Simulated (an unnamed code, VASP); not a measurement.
Given: the input of a run of the unnamed code on HfO2.

The input input.yaml:

```yaml
crystal:
  lattice:
    - [4.81353299, 0.0, 0.0]
    - [0.0, 4.81353299, 0.0]
    - [0.0, 0.0, 3.20541541]
  atoms:
    - { symbol: Hf, position: [0.5, 0.5, 0.5] }
    - { symbol: Hf, position: [0.0, 0.0, 0.0] }
    - { symbol: O, position: [0.80504488, 0.19495512, 0.5] }
    - { symbol: O, position: [0.69495512, 0.69495512, 0.0] }
    - { symbol: O, position: [0.30504488, 0.30504488, 0.0] }
    - { symbol: O, position: [0.19495512, 0.80504488, 0.5] }
hamiltonian:
  xc: rpbe
  pseudopotentials: { kind: paw }
kpoints:
  mp_grid: { grid: [6, 6, 8] }
scf:
  occupations: { method: fermi_dirac, width: 0.05 }
output:
  forces: true
  stress: true
  eigenvalues: true
relax:
  f_tol: 0.01
  max_steps: 40
  cell: { stress_tol: 0.05 }
```

Potentials or basis: unnamed-code PAW.

Run with:

```sh
$ dft run input.yaml --threads 2 --pin off --max-ram 5632MiB --backend cpu --events-out ev --progress --plain --runs-dir out
```

Set up the same calculation for VASP 6.6.1. Potentials there: VASP PAW PBE potentials, release 64 (Hf_pv, O).

As run (the cutoff follows the program's own potentials):

INCAR

```
  ALGO = Normal
  EDIFF = 1E-6
  EDIFFG = -0.02
  ENCUT = 600
  GGA = RP
  IBRION = 2
  ISIF = 3
  ISMEAR = -1
  LASPH = T
  LCHARG = F
  LREAL = F
  LWAVE = F
  NELM = 80
  NSW = 60
  PREC = Accurate
  SIGMA = 0.05
```

File KPOINTS:

```
k-points
0
Gamma
  6 6 8
```

POSCAR

```
HfO2
1.0
    4.8135329900      0.0000000000      0.0000000000
    0.0000000000      4.8135329900      0.0000000000
    0.0000000000      0.0000000000      3.2054154100
Hf O
2 4
Direct
    0.5000000000      0.5000000000      0.5000000000
    0.0000000000      0.0000000000      0.0000000000
    0.8050448800      0.1949551200      0.5000000000
    0.6949551200      0.6949551200      0.0000000000
    0.3050448800      0.3050448800      0.0000000000
    0.1949551200      0.8050448800      0.5000000000
```

Potentials or basis: VASP PAW PBE potentials, release 64 (Hf_pv, O).

Command:

```sh
$ cat potpaw_PBE.64/Hf_pv/POTCAR potpaw_PBE.64/O/POTCAR > POTCAR
$ mpirun -np 1 vasp_std > vasp.out
```

Both were run:

|  | VASP | unnamed code | unnamed code less VASP |
| --- | --- | --- | --- |
| gap on the k mesh at the Fermi level, each at its own relaxed structure (eV) | 3.93 | 3.94 | +0.003 |
| relaxed volume (Å³/atom) | 12.94 | 13.13 | +0.191 |
| relaxed cell length with the largest relative difference (Å) | 4.894 | 4.919 | +0.0249 |
| energy change over the relaxation (meV/atom) | -16 | -29 | -12.4 |

The two sets of potentials don't hold the same shells in valence.

Caveats: spin-orbit coupling is left out, which moves the levels of the heavy elements; the PAW data sets were made with another functional, which shifts forces and pressure a little (VASP); the plane-wave basis is chosen anew once the cell has moved, so the energies of steps on either side of that aren't comparable (unnamed code); the pressure holds a Pulay correction of +0.6 GPa for the finite cutoff (unnamed code); the PAW data sets come from PBE, with cores solved anew for the run's functional, which leaves a small shift of forces and pressure (unnamed code). A k mesh can miss the band edges.

Time and hardware:

|  | unnamed code | VASP |
| --- | --- | --- |
| wall time | 33 s | not given |
| run on | 2 threads | 1 core |
| processor | Arm Neoverse V2 | AMD EPYC 9R45 (Zen 5) |
| launch command | `dft run input.yaml --threads 2 --pin off --max-ram 5632MiB --backend cpu --events-out ev --progress --plain --runs-dir out` | `mpirun -np 1 vasp_std > vasp.out` |

Each run was timed once on a shared host, so it is rough. The unnamed code's time covers its whole relaxation, of 7 steps. The unnamed code was a development build. These times show the scale of the cost.
